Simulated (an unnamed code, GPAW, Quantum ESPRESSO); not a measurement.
SrNbO3: energy against volume and a worked fit

```cif
data_structure
_symmetry_space_group_name_H-M 'P 1'
_symmetry_Int_Tables_number 1
_cell_length_a 4.0697
_cell_length_b 4.0697
_cell_length_c 4.0697
_cell_angle_alpha 90.000
_cell_angle_beta 90.000
_cell_angle_gamma 90.000
_cell_volume 67.40
loop_
_atom_site_label
_atom_site_type_symbol
_atom_site_fract_x
_atom_site_fract_y
_atom_site_fract_z
_atom_site_occupancy
Nb1 Nb 0.00000 0.00000 0.00000 1
Sr1 Sr 0.50000 0.50000 0.50000 1
O1 O 0.50000 0.00000 0.00000 1
O2 O 0.00000 0.00000 0.50000 1
O3 O 0.00000 0.50000 0.00000 1
```

The cell comes from a database or a generator and needn't be the stable form of this composition.

The cell was scaled at fixed shape and fractions and run with the unnamed code, all-electron LAPW, scalar-relativistic; PBEsol, k mesh 7 × 7 × 7 on the cell of 5 atoms, fermi-dirac occupations of 0.05 eV, no spin polarisation, no spin-orbit coupling. Energies are those that the program minimises, any entropy of the smearing included. For a metal such a mesh isn't converged to the digits shown.

```csv
V (Å³/atom),energy over the lowest row (meV/atom)
12.6719,4.02
12.9415,0.00
13.2111,?
13.4807,11.29
13.7504,25.25
14.0200,43.98
14.2896,66.95
```

Task: Fit the third-order Birch-Murnaghan form, give V0, B0 and B′, and predict the energy left open.

Result: With y = (V0/V)^(2/3), E = E0 + (9 V0 B0/16) [(y - 1)³ B′ + (y - 1)² (6 - 4y)]. Least squares through the rows shown give V0 = 12.9640 Å³/atom, E0 = -0.02 meV, B0 = 188.9 GPa (1 eV/Å³ = 160.218 GPa) and B′ = 4.45, with a largest miss of 0.02 meV. At V = 13.2111 the form with these constants gives 2.66 meV; the run gave 2.66 meV an atom. Other set-ups at this level, from all their volumes (Å³/atom, GPa): GPAW, PAW data sets generated for this functional: V0 12.902, B0 186.7; Quantum ESPRESSO, GBRV 1.5 PBEsol: V0 12.979, B0 189.5.

The fit places equilibrium at 12.9640 Å³/atom, so the supplied cell is slightly expanded. The recovered energy at 13.2111 is a good test of interpolation, but B′ is less securely determined than V0 or B0, because the sampled volumes lie mostly on the expanded side and only one is appreciably compressed.

The sizeable bulk modulus reflects the corner-sharing Nb–O framework. In the cubic perovskite geometry with fixed fractions, any volume change must alter the Nb–O bond lengths directly, working against short-range repulsion and strong Nb 4d–O 2p bonding. Formally Nb(IV) has one d electron, which enters a π-antibonding t2g band and probably weakens this bonding slightly compared with a d⁰ niobate.

The other set-ups give similar volumes and stiffnesses. Their small differences don't follow the usual inverse relation between volume and bulk modulus, since GPAW gives both the smallest volume and the lowest B0. The curve doesn't show how far octahedral rotations, which can take up compression at little cost in bond length, would soften the response.

Wall time of the runs with 5 atoms in the input: PBEsol equation of state in the unnamed code, 80 s on 4 threads of Intel Xeon at 2.7 GHz. Each time covers all that its run computed. The hosts were shared, and the unnamed code was a development build. Quantum ESPRESSO was version 7.5.
